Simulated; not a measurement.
# Two inputs for NbBr3O

Cell: a Materials Project structure (computed, not necessarily an observed phase), taken as it stands.

Space group P-42_1m (No. 113); a = 11.8754, c = 3.9384 Å.

| site | Wyckoff | site symmetry | x | y | z |
| --- | --- | --- | --- | --- | --- |
| Nb | 4e | ..m | 0.1240 | 0.3760 | 0.2022 |
| Br5 | 4e | ..m | 0.6034 | 0.8966 | 0.7395 |
| Br8 | 8f | 1 | 0.8285 | 0.1029 | 0.7471 |
| O | 4e | ..m | 0.8855 | 0.6145 | 0.7442 |

One atom of each set is listed.

Reference run. The numbers come from a DFT calculation (PBE, plane waves and PAW, scalar-relativistic, 420 eV cutoff, Γ-centred 2×2×6 k-points, Fermi–Dirac smearing 0.02 eV).

(1) The input is changed as follows: `crystal.lattice`: [[11.87544428, 0.0, 0.0], [0.0, 11.87544428, 0.0], [0.0, 0.0, 3.93837323]] → [[8.312811, 0.0, 0.0], [0.0, 8.312811, 0.0], [0.0, 0.0, 2.75686126]]; `scf.max_iter`: not typed → 100. What happens to V_zz (10²¹ V/m²) and η?

## Answers

(1) 

| site | V_zz reference | η reference | V_zz changed | η changed |
| --- | --- | --- | --- | --- |
| Nb | -18.88 | 0.23 | 24.5 | 0.20 |
| Br5 | -26.0 | 0.29 | -11.09 | 0.49 |
| Br8 | 16.69 | 0.92 | -17.95 | 0.41 |
| O | -1.48 | 0.42 | 8.37 | 0.12 |

The largest change of V_zz along a kept axis is on Nb, from -18.88 to 24.5. Where |V_zz| stays above 0.1 and the axes keep their order, η moves most on O, from 0.42 to 0.12. On Nb, Br8 V_xx and V_yy change places (or their axes turn by over 50°), so the two values of η hide a larger change. V_zz changes sign on Nb (same axis), Br8 (axis turned by 36°), O (axis turned by 36°). On Br5 the largest principal value lies along another axis in the second run, so the two V_zz can't be compared directly. At these positions the changed run has forces up to 47.4 eV/Å, so its atoms aren't at their own equilibrium. Its pressure is 586 GPa, against 0 GPa in the reference run. The gap closes in the changed run, so its gradients also hang on the k-mesh and the smearing. SCF iterations: 8 and 8. The changed input holds a lattice far too small, so its numbers aren't properties of the crystal.

On the reference run: The largest force is 0.4 eV/Å, so the atoms aren't at the calculated equilibrium and relaxing them would move these values. Without spin–orbit coupling (the program notes it for Nb) the gradients can shift by some per cent, and by up to a factor of two, as the program warns.

Run times: of two timed runs behind this (inputs of 20 atoms), the shorter took 40 s of wall time and the longer 78 s, on one thread of Arm Neoverse V2. Launch command: `dft run input.yaml --threads 1 --pin off --max-ram 2560MiB --backend cpu --events-out ev --progress --plain --runs-dir out`. The hosts were shared, and the program was a development build.
